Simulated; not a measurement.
# ScF3 (Pm-3m): further runs

One crystal, ScF3, is run at these levels: r2SCAN, RPBE, revPBE; tasks: band structure.

All numbers are computed with an electronic-structure code; they aren't measurements. Logs are shortened: lines on timing, memory, paths and dates and some standing lists are left out, and cuts for length are marked.

### Step 1. Starting point

Symmetry: Pm-3m, No. 221, cubic system. Conventional cell: a = 4.012 Å, b = 4.012 Å, c = 4.012 Å, α = 90.00°, β = 90.00°, γ = 90.00°. Sc (site symmetry m-3m) is surrounded by 6 F at 2.01 Å. Around F (site symmetry 4/mmm) lie 2 Sc at 2.01 Å.

### Step 2. Band structure, r2SCAN

File input.yaml:

```yaml
crystal:
  lattice:
    - [4.01245, 0.0, 0.0]
    - [0.0, 4.01245, 0.0]
    - [0.0, 0.0, 4.01245]
  atoms:
    - { symbol: Sc, position: [0.0, 0.0, 0.0] }
    - { symbol: F, position: [0.0, 0.0, 0.5] }
    - { symbol: F, position: [0.0, 0.5, 0.0] }
    - { symbol: F, position: [0.5, 0.0, 0.0] }
hamiltonian:
  xc: r2scan
  pseudopotentials: { kind: paw }
kpoints:
  mp_grid: { grid: [7, 7, 7] }
  band_path:
    path:
      - [[0.0, 0.0, 0.0], [0.0, 0.5, 0.0], [0.5, 0.5, 0.0], [0.0, 0.0, 0.0], [0.5, 0.5, 0.5], [0.0, 0.5, 0.0]]
      - [[0.5, 0.5, 0.0], [0.5, 0.5, 0.5]]
    npoints: 14
scf:
  occupations: { method: fermi_dirac, width: 0.05 }
  n_extra_bands: 10
output:
  forces: true
  stress: true
  eigenvalues: true
  fatbands: false
```

Potentials or basis: built-in PAW.

Run with:

```bash
$ dft run input.yaml --threads 2 --pin off --max-ram 5632MiB --backend cpu --events-out ev --progress --plain --runs-dir out
```

Log:

```text
Warning: RAYON_NUM_THREADS=2 ignored (pool sized by the plan → 2); use --threads N
scf.n_extra_bands = 10 over 16 filled bands (N_el = 32.0): the run solves 26 bands
Engine: dft, x86_64-unknown-linux-gnu
Pseudopotentials: kind: paw
Pseudopotential: Sc, paw, valence charge 11, recommended cutoff 500 eV (meta_gga), Sc.paw
Pseudopotential: F, paw, valence charge 7, recommended cutoff 500 eV (meta_gga), F.paw
Functional definition: r2SCAN
  parameter k0 = 0.174
  parameter k1 = 0.065
  parameter a1 = 4.9479
  exchange = r2scan_x(k0 = k0, k1 = k1, a1 = a1)
  correlation = r2scan_c
Crystal: 4 atoms, lattice volume = 64.599 Å³
Basis set: ecut = 500 eV, 1647 PW (Γ), exchange–correlation on 120×120×120 points (64 copies of the dense FFT grid, shifted against one another)
Bands: 26, of which v1, the nominal top of the filled ones, is band 16 counted from 1 (15 counted from 0)
Symmetry: 48 space group operations
Space group: Pm-3m (ITA 221), of the structure as read, at distance tolerance 4.0e-5 Å
k-points: 20 of 343
Non-local potential: Sc, projectors of the file, l = 0: 3, l = 1: 2, l = 2: 3, l = 3: 1
Non-local potential: F, projectors of the file, l = 0: 2, l = 1: 2, l = 2: 1
PAW form: soft (Blöchl's): semilocal exchange-correlation on the pseudo side does not see the compensation charge
PAW frozen core: Sc, regenerated for the run's functional (the file was generated under x = pbe(κ = 0.804, μ = 0.2195149727645171), c = pbe(β = 0.06672455060314922))
PAW frozen core: F, regenerated for the run's functional (the file was generated under x = pbe(κ = 0.804, μ = 0.2195149727645171), c = pbe(β = 0.06672455060314922))
PAW one-centre angular grid: Sc, 590 points (default); XC on 160 Gauss nodes
PAW one-centre angular grid: F, 302 points (default); XC on 160 Gauss nodes
Initial density: superposition of atomic densities (neutral atoms: chi_scale 0, normalization atom), corrected by the library's trained network
Initial wavefunctions: pseudopotential atomic-orbital guess
Functional: x = r2scan, c = r2scan; τ floored in thin density (d = 2e-4 eV/Å³)
SCF iter   1: F=—  HF=-4578.158202 eV  |F-HF|=—  |Δ(HF+E_count)|=         —  Δρ=1.31e-2  dr2=1.10e-1  dr2_τ=1.21e-1  ethr=1.77e-3  ⟨swp⟩=5.8  Hψ=2373  notcnv=0  defer=28
preconditioner: auto → Resta (q_TF=auto, 2.427 Å⁻¹)  ε∞=2.3  [insulator: Δε(μ)=7.615 eV  Ē_g=22.393 eV  σ=0.050 eV  W_gap=1.00  n_scr=18 (ndim 8)  ℏωp=25.3 eV  f_vac=0.293  D(μ)=0.00/eV (n_scr^D=0)  ε∞_Penn≈2.3]
SCF iter   2: F=—  HF=-4578.199254 eV  |F-HF|=—  |Δ(HF+E_count)|=   4.11e-2  Δρ=5.60e-3  dr2=5.93e-3  dr2_τ=2.95e-3  ethr=3.43e-4  ⟨swp⟩=2.3  Hψ=1043  notcnv=0  defer=71
SCF iter   3: F=—  HF=-4578.198534 eV  |F-HF|=—  |Δ(HF+E_count)|=   7.20e-4  Δρ=2.02e-3  dr2=1.33e-3  dr2_τ=2.34e-4  ethr=1.85e-5  ⟨swp⟩=2.2  Hψ=688  notcnv=0  defer=71
SCF iter   4: F=—  HF=-4578.198406 eV  |F-HF|=—  |Δ(HF+E_count)|=   1.28e-4  Δρ=9.66e-4  dr2=2.62e-4  dr2_τ=4.37e-5  ethr=4.16e-6  ⟨swp⟩=1.0  Hψ=449  notcnv=0  defer=71
SCF iter   5: F=—  HF=-4578.198376 eV  |F-HF|=—  |Δ(HF+E_count)|=   2.98e-5  Δρ=2.12e-4  dr2=1.15e-5  dr2_τ=2.03e-6  ethr=8.18e-7  ⟨swp⟩=2.1  Hψ=539  notcnv=0  defer=71
SCF iter   6: F=—  HF=-4578.198381 eV  |F-HF|=—  |Δ(HF+E_count)|=   4.72e-6  Δρ=2.84e-5  dr2=2.67e-7  dr2_τ=2.57e-8  ethr=3.60e-8  ⟨swp⟩=2.0  Hψ=727  notcnv=0  defer=71
SCF iter   7: F=-4578.198381 eV  HF=-4578.198381 eV  |F-HF|=8.31e-9  |Δ(HF+E_count)|=   8.09e-8  Δρ=1.12e-6  dr2=1.55e-9  dr2_τ=4.89e-11  ethr=3.13e-10  ⟨swp⟩=8.9  Hψ=2401  notcnv=0
SCF 1 converged in 7 iterations: F = -4578.198381 eV  dr2 = 1.55e-9
NSCF: frozen V_eff on 86 k-points
SCF converged after 7 iterations
Free energy (F): -4578.198381 eV
Harris-Foulkes:  -4578.198381 eV  (|F-HF|=8.31e-9)
Internal energy: -4578.198381 eV  (E = F + TS)
E sigma→0 (E₀):  -4578.198381 eV
Fermi energy:    2.745182 eV
--- Per-component energies (eV) ---
  E_band       = -421.850260
  E_kinetic    = 887.378846
  E_local      = -3374.520059  (includes V_loc(G=0)·N_el)
  E_nonlocal   = 293.821743
  E_hartree    = 1277.988455
  E_xc         = -339.917378
  E_vxc        = -493.587520  (∫ρ·V_xc dr)
  E_paw        = -1571.354460  (= ΣΔE_a)
  E_vpaw       = -326.503439  (= ΣTr[D̂ρ^β])
  E_aug_tail   = 0.003075  (compensation charges beyond the density's cutoff)
  E_vtau       = 35.581292  (kinetic-family band-sum trace: ∫τ·v_τ [+ j·A + Jᵃ·Aᵃ] dr)
  E_ewald      = -1751.265938
  E_core_change = -0.332666  (= ΣΔE_core)
  E_smearing   = -0.000000  (= −TS)
  E_closure    = 0.000000  (closes the sum)
  Σ components = -4578.198381   (vs F -4578.198381, Δ=0.00e0)
--- Forces (eV/Å), atoms counted from 1 ---
  atom   1  Sc    -0.00000000     0.00000000     0.00000000
  atom   2  F      0.00000000     0.00000000     0.00000000
  atom   3  F      0.00000000     0.00000000    -0.00000000
  atom   4  F      0.00000000    -0.00000000     0.00000000
  max |Σ_I F_I| component: 3.22e-29 eV/Å
--- Stress (GPa, compression-positive) ---
        1.353939      -0.000000       0.000000
        0.000000       1.353939       0.000000
        0.000000       0.000000       1.353939
  P = ⅓ Tr σ = 1.3539 GPa (13.539 kbar)
--- Band table (eV; the first three rows and the last of 20) ---
  k-point 0: bands = ["-48.3798", "-26.0498", "-26.0498", "-26.0498", "-21.9888", "-21.7397", "-21.7397", "-2.5061", "-2.5061", "-2.5061", "-1.3871", "-1.3871", "-1.3871", "-1.3270", "-1.3270", "-1.3270", "6.2527", "6.2527", "6.2527", "7.8264", "7.9441", "7.9441", "16.3664", "16.3664", "17.3550", "17.3550"]
  k-point 1: bands = ["-48.3789", "-26.1596", "-26.0490", "-26.0490", "-21.9410", "-21.7388", "-21.5980", "-2.7047", "-2.4822", "-2.4822", "-1.5424", "-1.4630", "-1.4630", "-1.4092", "-1.3425", "-1.3425", "6.2599", "6.4149", "6.4149", "7.9492", "8.0632", "8.3369", "15.0739", "16.5733", "17.4232", "17.4232"]
  k-point 2: bands = ["-48.3768", "-26.3808", "-26.0471", "-26.0471", "-21.9102", "-21.7368", "-21.2225", "-3.2535", "-2.4113", "-2.4113", "-1.8488", "-1.6764", "-1.6764", "-1.4584", "-1.3437", "-1.3437", "6.2762", "6.7790", "6.7790", "7.9602", "8.6234", "9.2286", "13.4175", "17.0896", "17.6545", "17.6545"]
  k-point 19: bands = ["-48.3659", "-26.5289", "-26.5280", "-26.5280", "-20.9197", "-20.9073", "-20.9073", "-3.7507", "-3.6894", "-3.6894", "-2.9677", "-2.9486", "-2.9486", "-0.8521", "-0.8521", "-0.8353", "7.7401", "7.7494", "7.7494", "10.6294", "10.6294", "11.6830", "14.2979", "14.9667", "14.9667", "16.3621"]
```

Wall time 5.2 s (2 threads of Intel Xeon at 2.70GHz, shared host); peak memory 0.47 GiB.

What came out:

| Item | Value |
| --- | --- |
| Free energy | -4578.1984 eV |
| Pressure | 1.4 GPa |
| Band gap on the k mesh | 7.09 eV, indirect (least direct gap 7.58 eV) |
| Band gap along the path | 7.06 eV, indirect (least direct gap 7.58 eV) |

Levels at the corners of the path, in eV from the valence-band top:
```csv
point,band 12,band 13,band 14,band 15,band 16,band 17,band 18,band 19,band 20,band 21
Γ,-0.58,-0.58,-0.52,-0.52,-0.52,7.06,7.06,7.06,8.63,8.75
X,-1.12,-1.12,-0.70,-0.54,-0.54,7.10,7.92,7.92,8.77,10.08
M,-1.10,-1.10,-0.93,-0.93,0.00,7.96,7.96,8.58,9.46,11.58
Γ,-0.58,-0.58,-0.52,-0.52,-0.52,7.06,7.06,7.06,8.63,8.75
R,-2.21,-2.21,0.00,0.00,0.00,8.62,8.62,8.62,11.58,11.58
X,-1.12,-1.12,-0.70,-0.54,-0.54,7.10,7.92,7.92,8.77,10.08
M,-1.10,-1.10,-0.93,-0.93,0.00,7.96,7.96,8.58,9.46,11.58
R,-2.21,-2.21,0.00,0.00,0.00,8.62,8.62,8.62,11.58,11.58
```

Caveat: the PAW data sets come from PBE, with cores solved anew for the run's functional, which leaves a small shift of forces and pressure. r2SCAN opens gaps a little over a GGA but as a rule still falls short of measured ones.

### Step 3. Band structure, RPBE

input.yaml, as its differences from that of step 2:

```diff
@@ -11,3 +11,3 @@
 hamiltonian:
-  xc: r2scan
+  xc: rpbe
   pseudopotentials: { kind: paw }
@@ -27,2 +27,2 @@
   eigenvalues: true
-  fatbands: false
+  fatbands: true
```

Potentials or basis: built-in PAW.

Run with:

```bash
$ dft run input.yaml --threads 2 --pin off --max-ram 5632MiB --backend cpu --events-out ev --progress --plain --runs-dir out
```

Log:

```text
Warning: RAYON_NUM_THREADS=2 ignored (pool sized by the plan → 2); use --threads N
scf.n_extra_bands = 10 over 16 filled bands (N_el = 32.0): the run solves 26 bands
[... 2 set-up lines as earlier in the session ...]
Pseudopotential: Sc, paw, valence charge 11, recommended cutoff 420 eV (normal), Sc.paw
Pseudopotential: F, paw, valence charge 7, recommended cutoff 420 eV (normal), F.paw
Functional definition: RPBE
  parameter kappa = 0.804
  parameter beta = 0.06672455060314922
  exchange = rpbe_x(kappa = kappa, mu = beta*pi^2/3)
  correlation = pbe_c(beta = beta)
Crystal: 4 atoms, lattice volume = 64.599 Å³
Basis set: ecut = 420 eV, 1237 PW (Γ), exchange–correlation on 54×54×54 points (8 copies of the dense FFT grid, shifted against one another)
Bands: 26, of which v1, the nominal top of the filled ones, is band 16 counted from 1 (15 counted from 0)
[... 2 set-up lines as earlier in the session ...]
k-points: 20 of 343
[... 3 set-up lines as earlier in the session ...]
[... 22 lines left out ...]
Fermi energy:    3.175410 eV
--- Per-component energies (eV) ---
  E_band       = -384.989040
  E_kinetic    = 885.608526
  E_local      = -3373.502479  (includes V_loc(G=0)·N_el)
  E_nonlocal   = 293.084173
  E_hartree    = 1279.298723
  E_xc         = -347.991768
  E_vxc        = -439.572854  (∫ρ·V_xc dr)
  E_paw        = -1564.096578  (= ΣΔE_a)
  E_vpaw       = -309.201468  (= ΣTr[D̂ρ^β])
  E_aug_tail   = 0.006317  (compensation charges beyond the density's cutoff)
  E_ewald      = -1751.265938
  E_core_change = -0.120525  (= ΣΔE_core)
  E_smearing   = -0.000000  (= −TS)
  E_closure    = -0.000000  (closes the sum)
  Σ components = -4578.979548   (vs F -4578.979548, Δ=0.00e0)
--- Forces (eV/Å), atoms counted from 1 ---
  atom   1  Sc    -0.00000000    -0.00000000     0.00000000
  atom   2  F      0.00000000     0.00000000    -0.00000000
  atom   3  F      0.00000000    -0.00000000     0.00000000
  atom   4  F      0.00000000    -0.00000000     0.00000000
  max |Σ_I F_I| component: 3.64e-29 eV/Å
--- Stress (GPa, compression-positive) ---
        6.595859      -0.000000      -0.000000
        0.000000       6.595859       0.000000
        0.000000       0.000000       6.595859
  P = ⅓ Tr σ = 6.5959 GPa (65.959 kbar)
--- Band table (eV; the first three rows and the last of 20) ---
  k-point 0: bands = ["-46.1403", "-24.7278", "-24.7278", "-24.7278", "-20.2069", "-19.9558", "-19.9558", "-1.7321", "-1.7321", "-1.7321", "-0.6149", "-0.6149", "-0.6149", "-0.5676", "-0.5676", "-0.5676", "6.3581", "6.3581", "6.3581", "7.9177", "7.9177", "8.0574", "16.4584", "16.4584", "17.2936", "17.2936"]
  k-point 1: bands = ["-46.1395", "-24.8177", "-24.7271", "-24.7271", "-20.1614", "-19.9549", "-19.8329", "-1.9390", "-1.7096", "-1.7096", "-0.7793", "-0.6950", "-0.6950", "-0.6372", "-0.5807", "-0.5807", "6.3648", "6.5182", "6.5182", "7.9224", "8.1914", "8.4098", "15.1356", "16.6598", "17.3641", "17.3641"]
  k-point 2: bands = ["-46.1376", "-25.0026", "-24.7253", "-24.7253", "-20.1284", "-19.9528", "-19.4981", "-2.4986", "-1.6415", "-1.6415", "-1.0766", "-0.9117", "-0.9117", "-0.6858", "-0.5799", "-0.5799", "6.3800", "6.8760", "6.8760", "7.9327", "8.7022", "9.3381", "13.5051", "17.1633", "17.6034", "17.6034"]
  k-point 19: bands = ["-46.1276", "-25.1281", "-25.1275", "-25.1275", "-19.2207", "-19.2080", "-19.2080", "-2.9828", "-2.9428", "-2.9428", "-2.1836", "-2.1645", "-2.1645", "-0.0960", "-0.0960", "-0.0795", "7.8082", "7.8168", "7.8168", "10.5679", "10.5679", "11.9718", "14.3374", "14.9965", "14.9965", "16.3340"]
```

Wall time 4.1 s (2 threads of Intel Xeon at 2.70GHz, shared host); peak memory 0.36 GiB.

What came out:

* Free energy: -4578.9795 eV
* Pressure: 6.6 GPa
* Band gap on the k mesh: 6.44 eV, indirect (least direct gap 6.93 eV)
* Band gap along the path: 6.41 eV, indirect (least direct gap 6.93 eV)

Levels at the corners of the path, in eV from the valence-band top:
```csv
point,band 14,band 15,band 16,band 17,band 18,band 19
Γ,-0.52,-0.52,-0.52,6.41,6.41,6.41
X,-0.68,-0.53,-0.53,6.44,7.26,7.26
M,-0.91,-0.91,0.00,7.29,7.29,7.90
Γ,-0.52,-0.52,-0.52,6.41,6.41,6.41
R,0.00,0.00,0.00,7.94,7.94,7.94
X,-0.68,-0.53,-0.53,6.44,7.26,7.26
M,-0.91,-0.91,0.00,7.29,7.29,7.90
R,0.00,0.00,0.00,7.94,7.94,7.94
```

Caveat: the pressure holds a Pulay correction of +0.5 GPa for the finite cutoff; the PAW data sets come from PBE, with cores solved anew for the run's functional, which leaves a small shift of forces and pressure.

### Step 4. Band structure, revPBE

input.yaml, as its differences from that of step 3:

```diff
@@ -11,3 +11,3 @@
 hamiltonian:
-  xc: rpbe
+  xc: revpbe
   pseudopotentials: { kind: paw }
@@ -27,2 +27,2 @@
   eigenvalues: true
-  fatbands: true
+  fatbands: false
```

Run with:

```bash
$ dft run input.yaml --threads 2 --pin off --max-ram 5632MiB --backend cpu --events-out ev --progress --plain --runs-dir out
```

It took 3.2 s on 2 threads of Intel Xeon at 2.70GHz, shared host; peak memory 0.36 GiB.

It converged, with:

```
Free energy             : -4576.0319 eV
Pressure                : 6.0 GPa
Band gap on the k mesh  : 6.42 eV, indirect (least direct gap 6.91 eV)
Band gap along the path : 6.39 eV, indirect (least direct gap 6.91 eV)
```

Levels at the corners of the path, in eV from the valence-band top:
```
point  band 12  band 13  band 14  band 15  band 16  band 17  band 18  band 19  band 20  band 21
    Γ    -0.57    -0.57    -0.52    -0.52    -0.52     6.39     6.39     6.39     7.97     7.97
    X    -1.11    -1.11    -0.68    -0.53    -0.53     6.43     7.25     7.25     7.99     9.30
    M    -1.09    -1.09    -0.91    -0.91     0.00     7.28     7.28     7.89     8.67    10.76
    Γ    -0.57    -0.57    -0.52    -0.52    -0.52     6.39     6.39     6.39     7.97     7.97
    R    -2.18    -2.18     0.00     0.00     0.00     7.93     7.93     7.93    10.77    10.77
    X    -1.11    -1.11    -0.68    -0.53    -0.53     6.43     7.25     7.25     7.99     9.30
    M    -1.09    -1.09    -0.91    -0.91     0.00     7.28     7.28     7.89     8.67    10.76
    R    -2.18    -2.18     0.00     0.00     0.00     7.93     7.93     7.93    10.77    10.77
```

Caveat: the pressure holds a Pulay correction of +0.5 GPa for the finite cutoff; the PAW data sets come from PBE, with cores solved anew for the run's functional, which leaves a small shift of forces and pressure.

### Step 5. Summary

| level | cutoff (eV) | gap on the mesh (eV) | pressure (GPa) |
| --- | --- | --- | --- |
| r2SCAN | 500 | 7.09 | 1.4 |
| RPBE | 420 | 6.44 | 6.6 |
| revPBE | 420 | 6.42 | 6.0 |

Alike in all rows: task band structure; potentials or basis built-in PAW; no spin polarisation; cell as given; k mesh 7 × 7 × 7; smearing fermi-dirac 0.05 eV.

On the cell as given the gap runs from 6.39 eV (revPBE) to 7.06 eV (r2SCAN). The pressure there spans 1.4 GPa (r2SCAN) to 6.6 GPa (RPBE); a positive pressure means that this level wants a larger cell, a negative one a smaller.

Caveats: the PAW data sets come from PBE, with cores solved anew for the run's functional, which leaves a small shift of forces and pressure.

Absolute energies hang on the potentials; compare differences alone.
